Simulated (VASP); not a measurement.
Crystal: FeBiO3.

```
Fe Bi O
1.0
     2.79380    1.61300    4.62233
    -2.79380    1.61300    4.62233
     0.00000   -3.22600    4.62233
Fe Bi O
2 2 6
Cartesian
  0.0000 0.0000 3.0876
  0.0000 0.0000 10.0211
  0.0000 0.0000 13.8565
  0.0000 0.0000 6.9230
  -0.4135 -1.5278 8.6077
  1.5298 0.4058 8.6077
  -1.1164 1.1220 8.6077
  1.1164 -2.1040 6.2965
  -2.3803 0.0852 6.2965
  1.2640 2.0188 6.2965
```

Base run:

```yaml
Program: VASP 6.6.1
Functional: LDA
Potentials_or_basis: VASP PAW LDA potentials, release 64 (Fe, Bi_d, O)
Cutoff: 520 eV
k_mesh: 5 × 5 × 5
Occupations: fermi-dirac, width 0.02 eV
Spin: collinear spin, ferromagnetic start
Starting_moments: "[5.0, 5.0, 0.0, 0.0, 0.0, 0.0, 0.0, 0.0, 0.0, 0.0] μB"
Hubbard_terms: Fe d U = 4.0 eV
```

Its results: band gap on the k mesh 1.11 eV, indirect (least direct gap 1.13 eV); pressure -6.6 GPa; net moment 10.00 μB per cell; site moments Fe +4.25; Bi +0.02; O +0.20 μB; largest force 0.159 eV/Å.

**Question.** The run is repeated on the same cell with these changes: functional from LDA to PBEsol; potentials or basis from VASP PAW LDA potentials, release 64 (Fe, Bi_d, O) to VASP PAW PBE potentials, release 64 (Fe_sv, Bi_d, O); cutoff from 520 eV to 600 eV; valence electrons from 82 to 98. What comes out?

**Answer.** Band gap on the k mesh 1.26 eV, direct; pressure -1.4 GPa; net moment 10.00 μB per cell; site moments Fe +4.12; Bi +0.02; O +0.19 μB; largest force 0.044 eV/Å.

Caveats: spin-orbit coupling is left out, which as a rule narrows the gap of such compounds by several tenths of an eV; an odd mesh through Γ misses points on the zone boundary, where band edges often lie; only a ferromagnetic start was run, and an antiferromagnetic order may lie lower in energy; the PAW data sets were made with another functional, which shifts forces and pressure a little (some runs).

Run times: of two timed runs behind this (inputs of 10 atoms), the shorter took 15 min of wall time and the longer 42 min, on one MPI rank of AMD EPYC 7R43 (Zen 3). Launch command: `mpirun -np 1 vasp_std > vasp.out`. The hosts were shared with other jobs.
